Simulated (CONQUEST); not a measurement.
# Zr3Sn: single point with PBEsol

The system is Zr3Sn.

```xyz
8
Lattice="5.6300 0.0000 0.0000 0.0000 5.6300 0.0000 0.0000 0.0000 5.6300" Properties=species:S:1:pos:R:3 pbc="T T T"
Sn    2.8150    2.8150    2.8150
Sn    0.0000    0.0000    0.0000
Zr    1.4075    2.8150    0.0000
Zr    4.2225    2.8150    0.0000
Zr    0.0000    1.4075    2.8150
Zr    2.8150    0.0000    1.4075
Zr    0.0000    4.2225    2.8150
Zr    2.8150    0.0000    4.2225
```

```json
{
  "Program": "CONQUEST 1.3",
  "Task": "single point",
  "Functional": "PBEsol",
  "Potentials or basis": "PseudoDojo NC PBEsol, DZP, grid cutoff 120 Ha",
  "k mesh": "5 × 5 × 5",
  "Occupations": "fermi-dirac, width 0.05 eV",
  "Spin": "no spin polarisation",
  "Solver": "diagonalisation",
  "SCF tolerance": "1e-06"
}
```

| Item | Value |
| --- | --- |
| Pressure | -2.5 GPa |
| Band gap on the k mesh | none (metal or under the smearing width) |
| Mulliken charges | Sn -0.49; Zr +0.16 e |

Levels at points of the mesh, in eV from the Fermi level:
| k point | band 46 | band 47 | band 48 | band 49 | band 50 | band 51 | band 52 | band 53 | band 54 | band 55 |
| --- | --- | --- | --- | --- | --- | --- | --- | --- | --- | --- |
| (0.00, 0.00, 0.00) | -1.46 | -1.46 | -1.46 | -0.69 | -0.10 | -0.10 | -0.10 | 0.46 | 0.46 | 1.51 |

It took 2.1 min on 1 thread of Intel(R) Xeon(R) 6975P-C (Granite Rapids), on a shared host, peak memory 2.4 GiB.

Caveat: Mulliken charges move with the basis; the basis of atomic orbitals isn't converged, which shifts pressures, moduli and gaps.
